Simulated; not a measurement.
# Ti2O: energy and pressure over a range of volumes

One table from this session's results is given with a row withheld; the runs are named, their logs left out.

Computed with an electronic-structure code (DFT PBEsol, scalar-relativistic, unless a step's input says otherwise).

**Starting point**

Symmetry: P-3m1, No. 164, trigonal system. Conventional cell: a = 2.919 Å, b = 2.919 Å, c = 4.713 Å, α = 90.00°, β = 90.00°, γ = 120.00°. Ti (site symmetry 3m) has 3 O at 2.14 Å in its first shell of neighbours. O (site symmetry -3m) has 6 Ti at 2.14 Å in its first shell of neighbours.

As a file:

```
Ti O
1.0
     2.91940    0.00000    0.00000
    -1.45970    2.52827    0.00000
     0.00000    0.00000    4.71300
Ti O
2 1
Direct
  0.66667 0.33333 0.27874
  0.33333 0.66667 0.72126
  0.00000 0.00000 0.00000
```

Atoms are numbered in the order of the input: Ti1, Ti2, O3.

The first run:

The input, input.yaml:

```yaml
crystal:
  lattice:
    - [2.8799418624, 0.0, 0.0]
    - [-1.4399709312, 2.4941028143, 0.0]
    - [0.0, 0.0, 4.6493030025]
  atoms:
    - { symbol: Ti, position: [0.6666666667, 0.3333333333, 0.27874] }
    - { symbol: Ti, position: [0.3333333333, 0.6666666667, 0.72126] }
    - { symbol: O, position: [0.0, 0.0, 0.0] }
kpoints:
  mp_grid: { grid: [13, 13, 7] }
  band_path:
    path:
      - [0.0, 0.0, 0.0]
      - [0.5, 0.0, 0.0]
      - [0.3333333333, 0.3333333333, 0.0]
      - [0.0, 0.0, 0.0]
      - [0.0, 0.0, 0.5]
      - [0.5, 0.0, 0.5]
      - [0.3333333333, 0.3333333333, 0.5]
      - [0.0, 0.0, 0.5]
      - [0.5, 0.0, 0.5]
    npoints: 5
scf:
  occupations: { method: fermi_dirac, width: 0.05 }
hamiltonian:
  xc: pbesol
  pseudopotentials: { kind: all_electron, lapw: { basis_error: 0.001 } }
output:
  forces: true
  stress: true
  eigenvalues: true
```

Run with:

```
$ dft run input.yaml --threads 1 --pin off --max-ram 4096MiB --backend cpu --events-out ev --progress --plain --runs-dir out
```

Steps of the session up to this table: Volume × 0.96, LAPW; Volume × 0.96, PAW; Volume × 0.96, crystal datasets; Volume × 0.99, LAPW; Volume × 0.99, PAW; Volume × 0.99, crystal datasets; Volume × 1.02, LAPW; Volume × 1.02, PAW; Volume × 1.02, crystal datasets; Volume × 1.06, LAPW; Volume × 1.06, PAW; Volume × 1.06, crystal datasets.

One table of the session follows, with a row left open; its other results are not shown here.

| method | volume (Å³/atom) | largest force (eV/Å) |
| --- | --- | --- |
| LAPW | 11.132 | 1.347 |
| LAPW | 11.480 | 1.325 |
| LAPW | 11.828 | 1.296 |
| LAPW | 12.291 | 1.252 |
| PAW | 11.132 | 1.347 |
| PAW | 11.480 | 1.324 |
| PAW | 11.828 | 1.294 |
| PAW | 12.291 | ? |
| crystal datasets | 11.132 | 1.347 |
| crystal datasets | 11.480 | 1.324 |
| crystal datasets | 11.828 | 1.296 |
| crystal datasets | 12.291 | 1.252 |

Q: Estimate the row for PAW, 12.291 from the others.

**Answer.** largest force (eV/Å): 1.249. In the column «largest force (eV/Å)» it is the lowest.

Limits of these values: Warnings in the runs' records: crystal datasets made.

Time and hardware: 12 timed runs behind this (inputs of 3 atoms) took 3.5 to 32 s of wall time each (median 18 s), on one thread of Intel Xeon Platinum 8488C (Sapphire Rapids). The hosts were shared with other jobs. The program was a development build.
